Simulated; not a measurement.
Starting structure of a cell relaxation (symmetry kept):

```xyz
6
Lattice="4.6247 0.0000 0.0000 -2.3123 4.0051 0.0000 0.0000 0.0000 10.5000" Properties=species:S:1:pos:R:3 pbc="T T T"
Cd   -1.1414    1.9770    7.0000
Cd    1.1709    2.0281    0.0000
Cd    2.2829    0.0000    3.5000
Te   -1.1495    1.9910    1.7500
Te    1.1628    2.0141    5.2500
Te    2.2990    0.0000    8.7500
```

Method: DFT r2SCAN, scalar-relativistic, plane waves, PAW.

Cutoff 500 eV; k points 12×12×4 on the computed 6-atom cell (Γ-centred); Gaussian smearing, width 0.02 eV; no spin polarisation.

Question: What does it relax to?

Answer: The volume falls by 0.97 Å³/atom to 31.44 Å³/atom, and the energy falls by 4.1 meV/atom. Final structure:
```cif
data_structure
_symmetry_space_group_name_H-M 'P 1'
_symmetry_Int_Tables_number 1
_cell_length_a 4.5611
_cell_length_b 4.5611
_cell_length_c 10.4701
_cell_angle_alpha 90.000
_cell_angle_beta 90.000
_cell_angle_gamma 120.000
_cell_volume 188.64
loop_
_atom_site_label
_atom_site_type_symbol
_atom_site_fract_x
_atom_site_fract_y
_atom_site_fract_z
_atom_site_occupancy
Cd1 Cd 0.00000 0.49995 0.66667 1
Cd2 Cd 0.50005 0.50005 0.00000 1
Cd3 Cd 0.49995 0.00000 0.33333 1
Te1 Te 0.00000 0.49997 0.16667 1
Te2 Te 0.50003 0.50003 0.50000 1
Te3 Te 0.49997 0.00000 0.83333 1
```

This form isn't the usual stable structure of the compound.

A run of the r2SCAN cell relaxation behind this (6 atoms in its input) needed 9.8 min on one thread of Intel Xeon 6975P-C (Granite Rapids), with a peak memory of 1.3 GiB. Command: `dft run input.yaml --threads 1 --pin off --max-ram 2560MiB --backend cpu --events-out ev --progress --plain --runs-dir out`. The host was shared with other jobs. The program was a development build.
